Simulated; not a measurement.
A plane-wave DFT run (scalar-relativistic PAW potentials unless the input names others): input and command.

```yaml
crystal:
  lattice:
    - [-2.9044719037, 0.0, 0.0]
    - [-1.4522359518, -2.5153464532, 0.0]
    - [0.0, 0.0, 10.5399823387]
  atoms:
    - { symbol: Ag, position: [0.0, 0.0, 0.1131403976] }
    - { symbol: Ag, position: [0.0, 0.0, 0.5657019879] }
    - { symbol: Au, position: [0.6666666667, 0.6666666667, 0.7919827831] }
    - { symbol: Au, position: [0.6666666667, 0.6666666667, 0.3394211928] }
basis:
  ecutwfc: 500
kpoints:
  mp_grid: { grid: [23, 23, 6] }
hamiltonian:
  xc: r2scan
scf:
  occupations: { method: gaussian, width: 0.15 }
  max_iter: 1
output:
  forces: true
  eigenvalues: true
  stress: true
```

```bash
dft run input.yaml --threads 2 --pin off --max-ram 5120MiB --backend cpu --events-out ev --progress --plain --runs-dir out
```

Abridged log:
```
Basis set: ecut = 500 eV, 1911 PW (Γ), exchange–correlation on 96×96×320 points (64 copies of the dense FFT grid, shifted against one another)
Bands: 46, of which v1, the nominal top of the filled ones, is band 38 counted from 1 (37 counted from 0)
Symmetry: 6 space group operations
k-points: 312 of 3174 (time reversal used)
SCF iter   1: F=—  HF=-41534.668065 eV  |F-HF|=—  |Δ(HF+E_count)|=         —  Δρ=1.31e-2  dr2=1.63e-1  dr2_τ=1.14e-2  ethr=1.77e-3  ⟨swp⟩=6.0  Hψ=125457  notcnv=0
```

What should be changed?

The fault is too few SCF iterations (scf.max_iter: not typed → 1, the first being the value of the sound run). Setting it back cures it. The log, from which this was withheld above, says: «Error: did not converge after 1 iterations: dr2 = 1.63e-1 (threshold 1.00e-7), under the density mixer `msr1`, which `scf.mixing.algorithm: auto` chose by the deck's other keys (type `scf.mixing.algorithm: msr1` to keep it); raise `scf.max_iter`, which need not help a stalled SCF, or adjust the mixing (`scf.mixing`) or, under a smearing, its width (`scf.occupations.width` …» The run stopped without converging. A reference run from the same start on usual settings converged with pressure -3.67 GPa, largest force 0.446 eV/Å, no gap on the mesh.

The run took 39 s on 2 threads of Arm Neoverse V2 (shared host), peak memory 1.1 GiB.